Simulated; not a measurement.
Runs of the program on Bi2Se3 (Paraguanajuatite). It takes space group R-3m (No. 166, trigonal). The conventional cell has a = 4.143 Å, b = 4.143 Å, c = 28.636 Å, α = 90.00°, β = 90.00°, γ = 120.00°. Around Bi (site symmetry 3m) lie 6 Se at 2.85 to 3.07 Å. Around Se (site symmetry 3m) lie 3 Bi at 2.85 Å. Se (site symmetry -3m) is surrounded by 6 Bi at 3.07 Å.

| level | cutoff (eV) | gap on the mesh (eV) | pressure (GPa) | largest force (eV/Å) |
| --- | --- | --- | --- | --- |
| LDA | 208 | 0.10 | (b) | 0.12 |
| PBEsol | 207 | 0.14 | -0.3 | 0.15 |
| r2SCAN | 207 | 0.49 | 1.4 | 0.08 |
| PBE | 207 | 0.22 | (a) | 0.16 |

Alike in all rows: task band structure; potentials or basis all-electron LAPW, scalar-relativistic; no spin polarisation; cell as given; k mesh 8 × 8 × 8; smearing fermi-dirac 0.05 eV; basis error allowed 0.002 eV/atom.

**Question.** Fill in the values left out.

**Answer.** (a) 2.6; (b) -1.8.

Caveats: spin-orbit coupling is left out, which as a rule narrows the gap of such compounds by several tenths of an eV.

A k mesh can miss the band edges, and the runs leave out spin-orbit coupling on Bi, Se.

Wall time of the runs with 5 atoms in the input: PBE band structure, 47 s; r2SCAN band structure, 50 s; PBEsol band structure, 55 s; LDA band structure, 67 s. They ran on 4 threads of Arm Neoverse V1. Each time covers all that its run computed. The hosts were shared, so the times are rough. The program was a development build.
